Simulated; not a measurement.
**What internal relaxation does to the elastic constants of Cu3Sn**

Method: DFT PBEsol, scalar-relativistic, plane waves, PAW. Settings: 420 eV plane-wave cutoff, Γ-centred 8×8×8 mesh, Fermi-Dirac smearing of 0.15 eV. No spin polarisation.

Relaxed structure:
```
CELL_PARAMETERS angstrom
4.25028 0.00000 0.00000
0.00000 5.43507 0.00000
0.00000 0.00000 4.79001
ATOMIC_POSITIONS crystal
Cu 0.50000 0.00000 0.29710
Cu 0.00000 0.50000 0.70290
Cu 0.00000 0.24681 0.15413
Cu 0.00000 0.75319 0.15413
Cu 0.50000 0.74681 0.84587
Cu 0.50000 0.25319 0.84587
Sn 0.00000 0.00000 0.65499
Sn 0.50000 0.50000 0.34501
```

In a metal, frequencies and elastic constants depend on the k mesh and the smearing, soft modes and shear constants most.

Clamped-ion constants (GPa, Voigt order; atoms follow the strain homogeneously):
```
213.7  98.5 103.7   0.0   0.0   0.0
 98.5 198.0  94.4   0.0   0.0   0.0
103.7  94.5 184.5   0.0   0.0   0.0
  0.0   0.0   0.0  44.8   0.0   0.0
  0.0   0.0   0.0   0.0  59.3   0.0
  0.0   0.0   0.0   0.0   0.0  64.0
```

What are the constants once the atoms relax in each strained cell?

## Answers

```
209.9  99.7 112.8   0.0   0.0   0.0
 99.7 192.7  92.6   0.0   0.0   0.0
112.8  92.6 153.9   0.0   0.0   0.0
  0.0   0.0   0.0  34.9   0.0   0.0
  0.0   0.0   0.0   0.0  59.1   0.0
  0.0   0.0   0.0   0.0   0.0  63.2
```
The Voigt shear modulus goes from 53.6 to 48.2 GPa and the Voigt bulk modulus from 132.2 to 129.6 GPa. Relaxation subtracts ΛᵀK⁻¹Λ/V, with Λ the forces that a strain puts on the atoms and K the zone-centre force constants. At a stable cell this can only lower the diagonal constants, and it acts only for strains that share their symmetry with an optical mode; elsewhere, and where the coupling is weak, the constants hardly move.

Cost: 2 runs of about 100 core-minutes in all, on AMD EPYC 9B45 (Zen 5), AMD EPYC 7R43 (Zen 3) (shared hosts).